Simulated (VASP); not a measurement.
The system is Te2Au.

```
Te Au
1.0
     3.59735   -2.20730    0.00000
     3.59735    2.20730    0.00000
    -0.00336    0.00000    5.07030
Te Au
2 1
Direct
  0.68935 0.68935 0.28833
  0.31065 0.31065 0.71167
  0.00000 0.00000 0.00000
```

| Quantity | Value |
| --- | --- |
| Program | VASP 6.6.1 |
| Task | relaxation of cell and atoms |
| Functional | r2SCAN |
| Potentials or basis | VASP PAW PBE potentials, release 64 (Te, Au) |
| Cutoff | 600 eV |
| k mesh | 6 × 6 × 5 |
| Occupations | gaussian, width 0.02 eV |
| Spin | no spin polarisation |

At the start: pressure 0.0 GPa; volume 26.84 Å³/atom.

Task: Where does the relaxation end?

Result: Over 44 steps the energy falls by 21.3 meV/atom and the volume is 26.16 Å³/atom (-2.5 %); space group P-3m1 (No. 164, to 0.05 Å).

Step by step:
```csv
step,energy change (eV),largest force (eV/Å),pressure (GPa),volume (Å³)
1,0.0000,0.1808,0.03,80.52
3,-0.0158,0.0713,-0.79,80.56
5,-0.0214,0.1882,0.40,79.08
7,-0.0371,0.1914,0.60,78.50
9,-0.0391,0.1482,0.80,78.20
11,-0.0441,0.1031,-0.29,79.21
13,-0.0496,0.1076,0.12,78.72
15,-0.0583,0.0951,0.01,78.60
17,-0.0596,0.0359,-0.03,78.51
19,-0.0604,0.0392,0.00,78.49
21,-0.0608,0.0341,0.29,78.24
23,-0.0626,0.0405,-0.03,78.53
25,-0.0627,0.0348,-0.19,78.68
27,-0.0632,0.0306,0.01,78.48
29,-0.0636,0.0138,0.12,78.34
31,-0.0638,0.0089,-0.03,78.47
33,-0.0638,0.0073,-0.02,78.46
35,-0.0638,0.0058,0.01,78.44
37,-0.0638,0.0064,0.03,78.43
39,-0.0638,0.0044,0.00,78.46
41,-0.0638,0.0037,-0.02,78.48
43,-0.0638,0.0041,-0.01,78.47
44,-0.0639,0.0030,-0.01,78.47
```

Final structure:
```
Te Au
1.0
     3.64445   -2.10443    0.00009
     3.64445    2.10443    0.00009
    -0.00239    0.00000    5.11570
Te Au
2 1
Direct
  0.66710 0.66710 0.28836
  0.33290 0.33290 0.71164
  0.00000 0.00000 0.00000
```

Caveat: the PAW data sets were made with another functional, which shifts forces and pressure a little.

The r2SCAN cell relaxation behind this (3 atoms in its input) took 64 min on one MPI rank of Intel Xeon 6975P-C (Granite Rapids). The command was `mpirun -np 1 vasp_std > vasp.out`. The host was shared with other jobs.
